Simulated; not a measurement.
## ZrN: ab initio molecular dynamics

Computed with an electronic-structure code, DFT PBE, scalar-relativistic, plane waves, PAW. Cutoff 420 eV, shifted (0.5, 0.5, 0.5 steps) 2×2×2 k-points, Fermi–Dirac smearing of 0.16 eV. The mesh is coarse. No spin polarisation.

16 atoms, starting at 1.06 times the perfect crystal's volume (space group Fm-3m, the cell as given, not relaxed at this level); constant energy, velocities drawn at 1800 K, fixed cell; 81 steps of 2 fs. The run is short and not equilibrated. The crystal has no gap, and so coarse a mesh can leave errors of tens of meV/atom and of a GPa or more.

First frame:

```xyz
16
Lattice="0.0000 4.6581 -4.6581 -4.6581 0.0000 -4.6581 -4.6581 4.6581 0.0000" Properties=species:S:1:pos:R:3 pbc="T T T"
Zr   -2.3290    2.3290   -4.6581
Zr   -2.3290    0.0000   -2.3290
Zr    0.0000    2.3290   -2.3290
Zr    0.0000    0.0000    0.0000
Zr   -4.6581    4.6581   -4.6581
Zr   -4.6581    2.3290   -2.3290
Zr   -2.3290    4.6581   -2.3290
Zr   -2.3290    2.3290    0.0000
N    -4.6581    4.6581   -6.9871
N    -4.6581    2.3290   -4.6581
N    -2.3290    4.6581   -4.6581
N    -2.3290    2.3290   -2.3290
N    -6.9871    6.9871   -6.9871
N    -6.9871    4.6581   -4.6581
N    -4.6581    6.9871   -4.6581
N    -4.6581    4.6581   -2.3290
```

```yaml
Mean_temperature_over_the_second_half: 932 K
Mean_pressure_over_the_second_half_kinetic_part_included: -2.8 GPa
Mean_potential_energy_above_the_perfect_crystal_as_given_at_volume_ratio_1;_besides_heat_the_difference_comes_from_the_volume_6_%_larger_and_the_crystal's_own_pressure_of_5.2_GPa;_the_free_energy_holds_the_electrons'_entropy: 115 meV/atom
Drift_of_the_conserved_energy_over_the_run: 0.2 meV/atom
Mean-square_drift_of_N_from_first_to_last_step_mean_shift_of_all_atoms_removed: 0.02 Å²
Mean-square_drift_of_Zr_from_first_to_last_step_mean_shift_of_all_atoms_removed: 0.02 Å²
```

Pair distribution functions g(r), second half of the run, up to half the cell's height:

```tsv
r (Å)	N-Zr
1.95	0.0
2.05	0.3
2.15	2.8
2.25	7.5
2.35	6.5
2.45	3.2
2.55	1.3
```

Along the run (potential energy from its first value; pressure with the kinetic part):

| t (fs) | T (K) | ΔE_pot (meV/atom) | P (GPa) |
| --- | --- | --- | --- |
| 0.0 | 1800 | 0.0 | -6.7 |
| 6.0 | 1542 | 31.4 | -5.6 |
| 12.0 | 935 | 105.3 | -3.1 |
| 18.0 | 481 | 160.8 | -1.3 |
| 24.0 | 591 | 147.2 | -1.8 |
| 30.0 | 995 | 97.8 | -3.5 |
| 36.0 | 1193 | 73.6 | -4.2 |
| 42.0 | 985 | 98.9 | -3.3 |
| 48.0 | 554 | 151.5 | -1.4 |
| 54.0 | 349 | 176.6 | -0.3 |
| 60.0 | 565 | 150.1 | -1.0 |
| 66.0 | 925 | 106.4 | -2.4 |
| 72.0 | 1173 | 76.3 | -3.5 |
| 78.0 | 1265 | 65.2 | -4.0 |
| 84.0 | 1214 | 71.4 | -3.9 |
| 90.0 | 1078 | 87.9 | -3.3 |
| 96.0 | 956 | 102.7 | -2.8 |
| 102.0 | 903 | 109.2 | -2.7 |
| 108.0 | 920 | 107.2 | -3.0 |
| 114.0 | 991 | 98.4 | -3.4 |
| 120.0 | 1031 | 93.5 | -3.5 |
| 126.0 | 921 | 106.8 | -2.9 |
| 132.0 | 696 | 134.3 | -1.8 |
| 138.0 | 548 | 152.4 | -1.0 |
| 144.0 | 615 | 144.2 | -1.3 |
| 150.0 | 877 | 112.3 | -2.5 |
| 156.0 | 1159 | 77.9 | -3.7 |
| 162.0 | 1242 | 67.9 | -4.1 |

Wall-clock times with 16 atoms in the input: PBE single point, 1.7 s; PBE dynamics run, 4.1 min. They ran on 4 threads (processor not recorded). Launch command: `dft run input.yaml --threads 4 --pin off --max-ram 5120MiB --backend cpu --events-out ev --progress --plain --runs-dir out`. The times give a sense of scale, and aren't a controlled comparison. The program was a development build.
